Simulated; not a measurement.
## Point defect: S vacancy in SnS

Level of theory: DFT PBE, scalar-relativistic, plane waves, PAW. Run with 420 eV cutoff, 2×2×2 k-mesh, Gaussian smearing of 0.02 eV, no spin polarisation.

Host crystal, relaxed:

```yaml
crystal:
  lattice:
    - [2.05867, -5.91567, 0.00000]
    - [2.05867, 5.91567, 0.00000]
    - [0.00000, 0.00000, 4.12059]
  atoms:
    - { symbol: Sn, position: [0.87144, 0.12856, 0.75000] }
    - { symbol: Sn, position: [0.12856, 0.87144, 0.25000] }
    - { symbol: S, position: [0.65170, 0.34830, 0.75000] }
    - { symbol: S, position: [0.34830, 0.65170, 0.25000] }
```

Supercell of 48 atoms, rows in host cell vectors: -1 1 0; -2 -1 2; 1 2 2. Atoms relax at the host's cell, keeping the symmetry that the supercell leaves at the site. The cell is small, so energies carry finite-size errors of tenths of an eV. The host's Kohn–Sham gap is 0.38 eV. Atoms are taken from and returned to the elements' standard states.

Defect: S vacancy set at (0.652, 0.348, 0.750) of the host cell. Before relaxation its nearest neighbours are 1 Sn at 2.60 Å, 4 Sn at 2.92 Å.

| charge | E_f at the valence band top (eV) | moment (μB) | largest move (Å) | atoms near the site |
| --- | --- | --- | --- | --- |
| 0 | 1.86 | 0.00 | 0.26 | 1 Sn at 2.33 Å, 4 Sn at 2.92 Å |

Cost: 2 runs of about 40 core-minutes in all, on Arm Neoverse V1 (shared hosts).